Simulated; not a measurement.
# MoIr: what symmetry allows forces and stress to be

```
Mo Ir
1.0
     4.42900    0.00000    0.00000
     0.00000    2.75200    0.00000
     0.00000    0.00000    4.80400
Mo Ir
2 2
Direct
  0.27032 0.00000 0.16700
  0.75000 0.00000 0.83300
  0.25000 0.50000 0.66700
  0.75000 0.50000 0.33300
```

All numbers below come from DFT PBE, scalar-relativistic, plane waves, PAW.

Settings: cutoff 420 eV, Γ-centred mesh 8×14×8 on the computed 4-atom cell, Gaussian smearing of 0.10 eV; no spin polarisation.

This distorted cell has space group Pm, with 2 operations.

**Question.** Without a calculation: in which directions can each atom feel a force?

**Answer.** A force must be left unchanged by every operation that keeps its atom in place, so it lies in the space that those operations leave fixed. Atoms that the group maps onto each other feel forces of one size.
```json
{"atom": "Mo1", "site symmetry": "m", "operations at the site": "2", "equivalent to atom": "1", "allowed force (Cartesian)": "in the plane normal to (0.00, 1.00, 0.00)"}
{"atom": "Mo2", "site symmetry": "m", "operations at the site": "2", "equivalent to atom": "2", "allowed force (Cartesian)": "in the plane normal to (0.00, 1.00, 0.00)"}
{"atom": "Ir3", "site symmetry": "m", "operations at the site": "2", "equivalent to atom": "3", "allowed force (Cartesian)": "in the plane normal to (0.00, 1.00, 0.00)"}
{"atom": "Ir4", "site symmetry": "m", "operations at the site": "2", "equivalent to atom": "4", "allowed force (Cartesian)": "in the plane normal to (0.00, 1.00, 0.00)"}
```

That leaves 8 independent force components of 12, tied by 2 conditions that the forces sum to zero, so 6 remain. A relaxation in this cell that keeps the symmetry moves the atoms in these directions alone.

**Question.** And the stress tensor?

**Answer.** It must be invariant under the point group, which leaves 4 independent components: yz, xy vanish.

**Question.** Do the computed values obey this?

**Answer.** Yes. Forces (eV/Å):
```
Mo1 -0.777  0.000  0.160
Mo2  0.043  0.000 -0.213
Ir3  0.108  0.000  0.673
Ir4  0.626  0.000 -0.619
```

Stress (GPa, compression positive, xx yy zz yz xz xy): 7.59 6.92 8.02 0.00 0.32 0.00. The program imposes the same operations on density, forces and stress, so this confirms the analysis and is no independent test of the calculation.

Spin–orbit coupling is left out, which can shift energies with elements as heavy as these.

Time and hardware: the PBE single point behind this (4 atoms in its input) took 90 s of wall time on one thread (processor not recorded). The command was `dft run input.yaml --threads 1 --pin off --max-ram 1331MiB --backend cpu --events-out ev --progress --plain --runs-dir out`. The program was a development build.
